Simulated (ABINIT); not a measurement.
The system is MoPt.

```
Pt Mo
1.0
     2.82147    0.00000    0.00000
    -1.41074    2.44347    0.00000
     0.00000    0.00000    4.52709
Pt Mo
1 1
Cartesian
  0.0000 1.6290 2.2635
  1.4107 0.8145 0.0000
```

The cell comes from a database or a generator and needn't be the stable form of this composition.

```yaml
Program: ABINIT 10.8.3 (patched build)
Task: relaxation of cell and atoms
Functional: PBE
Dispersion: D4
Potentials_or_basis: JTH PAW PBE v2.0
Cutoff: 435 eV
k_mesh: 11 × 11 × 6
Occupations: fermi-dirac, width 0.05 eV
Spin: no spin polarisation
```

At the start: pressure -8.1 GPa; volume 15.61 Å³/atom.

Q: How do energy, volume and symmetry change on relaxing?

A: Over 5 steps the energy falls by 11.7 meV/atom and the volume is 15.14 Å³/atom (-3.0 %); space group P-6m2 (No. 187, to 0.05 Å).

The path:
```
step  energy change (eV)  largest force (eV/Å)  pressure (GPa)  volume (Å³)
   1              0.0000                0.0000           -8.06        31.21
   2             -0.0181                0.0000           -3.72        30.69
   3             -0.0243                0.0000            0.20        30.26
   4             -0.0241                0.0000            0.05        30.27
   5             -0.0234                0.0000           -0.07        30.28
```

Final structure:
```cif
data_structure
_symmetry_space_group_name_H-M 'P 1'
_symmetry_Int_Tables_number 1
_cell_length_a 2.7891
_cell_length_b 2.7891
_cell_length_c 4.4953
_cell_angle_alpha 90.000
_cell_angle_beta 90.000
_cell_angle_gamma 120.000
_cell_volume 30.28
loop_
_atom_site_label
_atom_site_type_symbol
_atom_site_fract_x
_atom_site_fract_y
_atom_site_fract_z
_atom_site_occupancy
Pt1 Pt 0.33333 0.66667 0.50000 1
Mo1 Mo 0.66667 0.33333 0.00000 1
```

Caveat: the log and the count of SCF iterations are those of the last ABINIT call alone; pairwise dispersion overbinds metals, which lowers pressure and volume.

Run time: the PBE+D4 cell relaxation behind this (2 atoms in its input) took 2.8 min on one thread of Arm Neoverse V1. The host was shared with other jobs.
